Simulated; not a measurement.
## A run on Hf2S that went wrong

Intended: Hf2S, r2SCAN, plane waves and PAW. The input: Its settings were carried over from an input for a code that works in rydberg.

```yaml
crystal:
  lattice:
    - [3.3742737662, 0.0, 0.0]
    - [-1.6871368831, 2.9222068008, 0.0]
    - [0.0, 0.0, 11.71740703]
  atoms:
    - { symbol: Hf, position: [0.6666666667, 0.3333333333, 0.89981164] }
    - { symbol: Hf, position: [0.3333333333, 0.6666666667, 0.39981164] }
    - { symbol: Hf, position: [0.6666666667, 0.3333333333, 0.60018836] }
    - { symbol: Hf, position: [0.3333333333, 0.6666666667, 0.10018836] }
    - { symbol: S, position: [0.0, 0.0, 0.75] }
    - { symbol: S, position: [0.0, 0.0, 0.25] }
basis:
  ecutwfc: 40
kpoints:
  mp_grid: { grid: [12, 12, 4] }
hamiltonian:
  xc: r2scan
scf:
  occupations: { method: gaussian, width: 0.1 }
  max_iter: 59
output:
  forces: true
  stress: true
  eigenvalues: true
```

Command:

```bash
dft run input.yaml --threads 1 --pin off --max-ram 2560MiB --backend cpu --events-out ev --progress --plain --runs-dir out
```

The program printed:

```text
Error: inconsistent input (basis.ecutwfc, kpoints): the smallest per-k basis holds n_pw = 54 plane waves (k-point 54, counted from 0 among those solved) but the deck needs at least 59 band(s) per channel, and no run solves more bands than the smallest per-k basis has plane waves; raise basis.ecutwfc until the smallest per-k basis, which caps the automatic band count, holds at least 59 plane waves
```

**Question.** What is wrong, and how is it cured?

**Answer.** The fault is a cutoff meant in rydberg typed as eV. A bare number is read in eV; 1 Ry is 13.606 eV. The cure is a cutoff in eV, here the recommended one.

Fix (which also takes the iteration limit of the reference run):

```diff
 basis:
-  ecutwfc: 40
+  ecutwfc: 500
 scf:
-  max_iter: 59
```

With the mended input the run converges and gives a pressure of 0.89 GPa, a largest force of 0.015 eV/Å.

The mended run took 33 s on 1 thread of Intel(R) Xeon(R) 6975P-C (Granite Rapids) (shared host), peak memory 0.9 GiB.